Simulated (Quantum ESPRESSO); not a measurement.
Runs of Quantum ESPRESSO 7.5 on NiO2. The structure is monoclinic, space group C2/m (No. 12). Conventional cell: a = 4.875 Å, b = 2.814 Å, c = 4.802 Å, α = 90.00°, β = 109.55°, γ = 90.00°. Around Ni (site symmetry 2/m) lie 6 O at 1.92 to 1.95 Å. O (site symmetry m) is surrounded by 3 Ni at 1.92 to 1.95 Å. 

```tsv
level	gap on the mesh (eV)	pressure (GPa)	moment (μB)	largest force (eV/Å)
RPBE+U	0.47	-3.1	0.00	1.39
PBE+U	(a)	-8.7	0.00	1.59
revPBE+U	0.51	(b)	0.00	1.45
PW91+U	0.71	(c)	0.00	1.64
```

Alike in all rows: task single point; potentials or basis PseudoDojo 0.4 SR PBEsol stringent; spin collinear, ferromagnetic start; Ni d U = 5 eV; cell as given; k mesh 8 × 8 × 4; cutoff (eV) 1415; smearing gaussian 0.05 eV.

Q: Estimate the missing entries.

A: (a) 0.61; (b) -4.4; (c) -9.5.

Caveats: the potentials were made for another functional, which shifts forces and pressure; the moment fell far below its start of 4 μB, so a state of higher moment may lie lower in energy.

A k mesh can miss the band edges.

Wall time of the runs with 3 atoms in the input: PBE+U single point, 3.1 min; RPBE+U single point, 3.2 min; PW91+U single point, 3.4 min; revPBE+U single point, 4 min. They ran on 2 MPI ranks of Arm Neoverse V1. The times give a sense of scale, and aren't a controlled comparison. The hosts were shared with other jobs.
